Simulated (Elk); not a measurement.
## PbF2 (Fluorocronite) in Elk: the effect of functional

Crystal: PbF2 (Fluorocronite).

```xyz
3
Lattice="0.0000 2.9637 2.9637 2.9637 0.0000 2.9637 2.9637 2.9637 0.0000" Properties=species:S:1:pos:R:3 pbc="T T T"
Pb    0.0000    0.0000    0.0000
F     4.4455    4.4455    4.4455
F     1.4818    1.4818    1.4818
```

Alike in all runs:

```yaml
Program: Elk 11.2.3 (patched build)
Task: band structure
Potentials_or_basis: APW+lo
rgkmax: 8
k_mesh: 8 × 8 × 8
Occupations: fermi-dirac, width 0.05 eV
Spin: no spin polarisation
```

Question: One run gave: gap on the mesh 5.83 eV. Which functional did it use?
A. LDA
B. TB-mBJ
C. PBEsol

Answer: B.

```csv
functional,gap on the mesh (eV)
PBEsol,4.31
LDA,4.26
TB-mBJ,5.83
```

Caveats: spin-orbit coupling is left out, which as a rule narrows the gap of such compounds by several tenths of an eV; this is a model potential without an energy functional, so only levels have meaning (some runs).

A k mesh can miss the band edges.

Not every run made on this cell is shown here.

Wall time of the runs with 3 atoms in the input: LDA band structure, 9.2 s; PBEsol band structure, 9.8 s; TB-mBJ band structure, 61 s. They ran on 8 threads of AMD EPYC 7R13 (Zen 3). Launch command: `OMP_NUM_THREADS=8 elk`. The times give a sense of scale, and aren't a controlled comparison. The hosts were shared, so the times are rough.
